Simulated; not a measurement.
**HgS**

**The experiment.** The Crystallography Open Database holds a cell as deposited of cubic HgS (space group F-43m), temperature not stated (1963): a = 5.852 Å, 25.05 Å³/atom.

Level of theory: DFT, PBE, scalar-relativistic, no spin polarisation; plane waves to 420 eV with PAW datasets, 10×10×10 k-mesh, Gaussian smearing of 0.05 eV. The datasets are the program's generated set soft_2.

```xyz
2
Lattice="0.0000 2.9955 2.9955 2.9955 0.0000 2.9955 2.9955 2.9955 0.0000" Properties=species:S:1:pos:R:3 pbc="T T T"
Hg    0.0000    0.0000    0.0000
S     4.4933    4.4933    4.4933
```

The chain of runs began from a cell as deposited in COD, expanded in volume.

The cell above was scaled in volume, its shape and atoms being fixed by the lattice's symmetry. Energies are counted from the cell above.

The cell is relaxed to zero pressure at this level.

| V (Å³/atom) | ΔE (meV/atom) | P from the stress (GPa) |
| --- | --- | --- |
| 25.401 | 14.43 | 3.29 |
| 25.804 | 7.43 | 2.29 |
| 26.341 | 1.81 | 1.08 |
| 26.879 | 0.00 | 0.01 |
| 27.417 | 1.58 | -0.94 |
| 27.954 | 6.16 | -1.78 |
| 28.761 | 17.94 | -2.87 |
| 29.567 | 34.74 | -3.78 |

Do the energies and the pressures agree? Compare −ΔE/ΔV between neighbouring points (1 meV/Å³ = 0.1602 GPa) with the mean of their pressures.

| interval (Å³/atom) | −ΔE/ΔV (GPa) | mean P (GPa) |
| --- | --- | --- |
| 25.40 to 25.80 | 2.8 | 2.8 |
| 25.80 to 26.34 | 1.7 | 1.7 |
| 26.34 to 26.88 | 0.5 | 0.5 |
| 26.88 to 27.42 | -0.5 | -0.5 |
| 27.42 to 27.95 | -1.4 | -1.4 |
| 27.95 to 28.76 | -2.3 | -2.3 |
| 28.76 to 29.57 | -3.3 | -3.3 |
They differ by 0.02 GPa at most.

What do the two routes give for V0, B0 and B0′?

A third-order Birch–Murnaghan fit of the energies: V0 = 26.89 Å³/atom, B0 = 50 GPa, B0′ = 5.0. A polynomial of P in ln V, with B = −dP/d ln V at P = 0: V0 = 26.89 Å³/atom, B0 = 50 GPa, B0′ = 5.0.

B0·V0 = 50.3 GPa × 26.89 Å³ = 8.44 eV/atom sets the scale: near the minimum ΔE ≈ ½ B0 V0 x², with x = V/V0 − 1, and a pressure of 0.5 GPa squeezes the volume by about 1 %. At the ends of the curve: x = −5.5 % predicts 12.9 meV/atom and the run gives 14.4; x = +10.0 % predicts 42.0 meV/atom and the run gives 34.7. Compression costs more and expansion less than the parabola says, since the crystal stiffens as it shrinks; B0′ measures that.

**Against experiment.** PBE gives 5.991 Å and 26.88 Å³/atom, +7.3 % in volume (+2.4 % in length) from the database's cell. PBE usually overestimates volumes, but by less than this. The static lattice also lacks zero-point motion and thermal expansion, roughly 0.9 to 2.3 % in volume at 300 K (room temperature assumed) by Grüneisen's rule, γ·3k_BT/(B0·V0) with γ of 1 to 2.5, so its own overestimate is larger than the figure. Spin–orbit coupling, left out, also moves the volume of such heavy elements' compounds. The database's entry may also be off.

Spin–orbit coupling, which matters for such heavy elements, is left out. At this volume the filled and empty bands only touch, so this is a zero-gap semimetal rather than a metal, and a semilocal functional can cause such a touching.

Timing: 8 of the runs behind this (PBE single point; inputs of 2 atoms) took 0.97 to 8.1 s of wall time each (median 1 s), on 4 threads of Arm Neoverse V2. Launch command: `dft run input.yaml --threads 4 --pin off --max-ram 7168MiB --backend cpu --events-out ev --progress --plain --runs-dir out`. The hosts were shared with other jobs. The program was a development build.
